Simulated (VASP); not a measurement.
# Sr3SnO: single point with PBE

Crystal: Sr3SnO.

```
Sn Sr O
1.0
     5.12000    0.00000    0.00000
     0.00000    5.12000    0.00000
     0.00000    0.00000    5.12000
Sn Sr O
1 3 1
Direct
  0.00000 0.00000 0.00000
  0.50000 0.50000 0.00000
  0.50000 0.00000 0.50000
  0.00000 0.50000 0.50000
  0.50000 0.50000 0.50000
```

```json
{"Program": "VASP 6.6.1", "Task": "single point", "Functional": "PBE", "Potentials or basis": "VASP PAW PBE potentials, release 64 (Sn_d, Sr_sv, O)", "Cutoff": "520 eV", "k mesh": "5 × 5 × 5", "Occupations": "gaussian, width 0.012 eV", "Spin": "no spin polarisation", "Further INCAR settings": "ALGO = Normal; EDIFF = 1e-06"}
```

* Pressure: 1.6 GPa
* Band gap on the k mesh: none (metal or under the smearing width)

Levels at points of the mesh, in eV from the Fermi level:
```tsv
k point	band 23	band 24	band 25	band 26	band 27	band 28
(0.00, 0.00, 0.00)	-0.27	-0.27	0.00	0.00	0.00	0.50
```

It took 38 s on 1 thread of Intel(R) Xeon(R) Platinum 8259CL CPU @ 2.50GHz (Skylake/Cascade Lake) (shared host), peak memory 0.25 GiB.
